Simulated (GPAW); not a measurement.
Set up this calculation in GPAW 26.7.0, as an ASE script.

| Item | Value |
| --- | --- |
| Task | relaxation of cell and atoms |
| Functional | PBEsol |
| Dispersion | D3 |
| Potentials or basis | PAW data sets generated in the run's folder for this functional |
| Cutoff | 800 eV |
| Basis | pw |
| k mesh | 9 × 9 × 9 |
| Occupations | fermi-dirac, width 0.05 eV |
| Spin | no spin polarisation |
| Maxiter | 150 |
| Optimizer | BFGS |
| Fmax | 0.02 eV/Å |
| Max steps | 60 |
| Convergence | density=1e-05 forces=0.0001 |

SrO:

```
Sr O
1.0
     0.00000    2.56630    2.56630
     2.56630    0.00000    2.56630
     2.56630    2.56630    0.00000
Sr O
1 1
Cartesian
  2.5663 2.5663 2.5663
  0.0000 0.0000 0.0000
```

The input as run:

run.py

```python
from ase import Atoms
from ase.calculators.mixing import SumCalculator
from ase.filters import FrechetCellFilter
from ase.io import write
from ase.optimize import BFGS
from dftd3.ase import DFTD3
from gpaw import GPAW, PW, setup_paths

setup_paths.insert(0, '.')

atoms = Atoms(['Sr', 'O'],
              cell=[[0.0, 2.5663, 2.5663],
                    [2.5663, 0.0, 2.5663],
                    [2.5663, 2.5663, 0.0]],
              scaled_positions=[[0.5, 0.5, 0.5],
                                [0.0, 0.0, 0.0]],
              pbc=True)

calc = GPAW(mode=PW(800),
            xc='PBEsol',
            kpts={'size': (9, 9, 9), 'gamma': True},
            occupations={'name': 'fermi-dirac', 'width': 0.05},
            nbands=16,
            convergence={'density': 1e-05, 'forces': 0.0001},
            maxiter=150,
            txt='gpaw.txt')
atoms.calc = SumCalculator([calc, DFTD3(method='pbesol', damping='d3zero')])
opt = BFGS(FrechetCellFilter(atoms), trajectory='relax.traj', logfile='-')
done = opt.run(fmax=0.02, steps=60)
calc.write('gs.gpw')
write('result.traj', atoms)
print('Converged:', done)
print('Cell:', atoms.cell.cellpar().round(4))
print('Volume:', round(atoms.get_volume(), 4))
print(atoms.get_scaled_positions().round(5))
```

Potentials or basis: PAW data sets generated in the run's folder for this functional, pw.

Run with:

```sh
$ gpaw-setup -f PBEsol O Sr
$ OMP_NUM_THREADS=1 python run.py
```

It gave:

The relaxed volume is 16.59 Å³/atom. The relaxed cell is a = 3.607 Å, b = 3.607 Å, c = 3.607 Å, α = 60.00°, β = 60.00°, γ = 60.00° and the space group after relaxing (to 0.05 Å) is Fm-3m (No. 225). The energy gained by relaxing is 1.5 meV/atom and the ionic steps are 3. The pressure after relaxing is 0.0 GPa and the band gap on the k mesh is 3.30 eV, indirect (least direct gap 3.36 eV). The dispersion energy per atom is -0.144 eV.

Caveat: the real-space grid changes only in steps as the cell moves; an odd mesh through Γ misses points on the zone boundary, where band edges often lie.

Wall time 41 s on 1 thread of Arm Neoverse V2 (shared host), peak memory 0.2 GiB.
